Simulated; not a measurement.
# CuO (Cccm): equation of state

Aim: energy against volume of CuO in PBEsol, for its equilibrium volume and stiffness.

Everything below comes from runs of the program. Logs are shortened: lines on timing, memory, paths and dates and some standing lists are left out, and cuts for length are marked.

## 1. Starting point

Symmetry: Cccm, No. 66, orthorhombic system. The conventional cell has a = 3.982 Å, b = 4.307 Å, c = 5.156 Å, α = 90.00°, β = 90.00°, γ = 90.00°. Cu (site symmetry 2/m) is surrounded by 4 O at 1.95 Å. O (site symmetry 222) has 4 Cu at 1.95 Å as nearest neighbours.

Measurements of this composition are mostly on another form, of space group No. 15.

## 2. Equation of state, PBEsol

Potentials or basis: all-electron LAPW, scalar-relativistic.

No new run: the results of the series are fitted here.

Results:

| Item | Value |
| --- | --- |
| Equilibrium volume | 10.64 Å³/atom |
| Bulk modulus at fixed shape and positions | 174 GPa |
| Pressure derivative of the bulk modulus | 4.7 |

Energy against volume, from the lowest point:
```csv
volume (Å³/atom),energy (meV/atom)
10.390,3.37
10.611,0.00
10.832,1.71
11.053,7.96
11.274,18.23
11.496,32.06
11.717,49.06
```

Caveat: the cell was scaled at fixed shape and fractional positions, which overstates the stiffness of a crystal with free parameters, most of all of layers and chains; the run has no spin polarisation.

The PBEsol equation of state behind this (4 atoms in its input) took 3.5 min of wall time on 2 threads of Intel Xeon Platinum 8259CL (Skylake/Cascade Lake). The host was shared with other jobs. The program was a development build.
